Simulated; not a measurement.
## Pb: the change of pressure with volume scale

All results are calculated. Periodic Kohn-Sham DFT of a crystal at fixed atoms, scaled to volume_scale times the given cell; pressure positive in compression, energy less spherical unpolarised free atoms, largest_vzz the field gradient of largest size among the nuclei.

The cell before it is scaled or strained (space group Fd-3m, No. 227):
```
cell vectors (Å)
   0.0000     3.4390     3.4390
   3.4390     0.0000     3.4390
   3.4390     3.4390     0.0000
atoms (fractions of the cell vectors)
Pb  0.00000  0.00000  0.00000
Pb  0.25000  0.25000  0.25000
```

Settings of every row: method all-electron PAW; functional PBE; relativity scalar; k mesh 8x8x8; filling fermi-dirac; smearing width 0.05 eV; nucleus gaussian.

Atom start moment: 0 on all atoms.

Limits: no spin-orbit coupling on heavy atoms; the cell comes from a prototype or a list of computed structures and needn't be the stable phase.

| row | volume scale | V (Å³/atom) | pressure (GPa) |
| --- | --- | --- | --- |
| 1 | 0.94 | 38.232 | ? |
| 2 | 0.95 | 38.638 | 4.459 |
| 3 | 0.96 | 39.045 | 3.994 |
| 4 | 0.98 | 39.859 | 3.136 |
| 5 | 0.99 | 40.265 | 2.742 |
| 6 | 1 | 40.672 | 2.368 |
| 7 | 1.01 | 41.079 | 2.014 |
| 8 | 1.02 | 41.486 | 1.679 |
| 9 | 1.04 | 42.299 | 1.061 |
| 10 | 1.05 | 42.706 | 0.776 |
| 11 | 1.06 | 43.112 | 0.505 |

Question: what pressure should row 1 give?

Worked fit of pressure. Take u = (V_r/V)^(2/3) − 1 with V_r = 40.876 Å³ an atom, which is twice the finite (Eulerian) strain; such expansions in the strain, on which the Birch-Murnaghan equation of state is built, carry the rest volume and the bulk modulus. The shown rows have u = 0.03825, 0.03102, 0.01694, 0.01009, 0.00334, -0.0033, -0.00983, -0.02256, -0.02878, -0.03488. Least squares give pressure = 2.1885 + 53.308 × u + 151.4 × u² + 185 × u³ GPa; a parabola predicts inner rows, each left out in turn, worse (root mean square 0.0018 against 0.00053 GPa). The rows lie off it by 0.000, 0.001, 0.000, 0.000, 0.000, 0.000, 0.000, 0.000, 0.001, 0.000. The withheld row has u = 0.04559, so the fit gives 2.1885 + 53.308 × (0.04559) + 151.4 × (0.04559)² + 185 × (0.04559)³ = 4.951 GPa.

The calculation gave 4.951 GPa. The fit meets it to the printed digit. This row lies beyond the range of the fit.

Cost: 10 timed runs behind this (inputs of 2 atoms) took 4.2 to 11 s of wall time each (median 4.8 s), on one thread of Arm Neoverse V1. Launch command: `dft run input.yaml --threads 1 --pin off --max-ram 3072MiB --backend cpu --events-out ev --progress --plain --runs-dir out`. The hosts were shared with other jobs. The program was a development build.
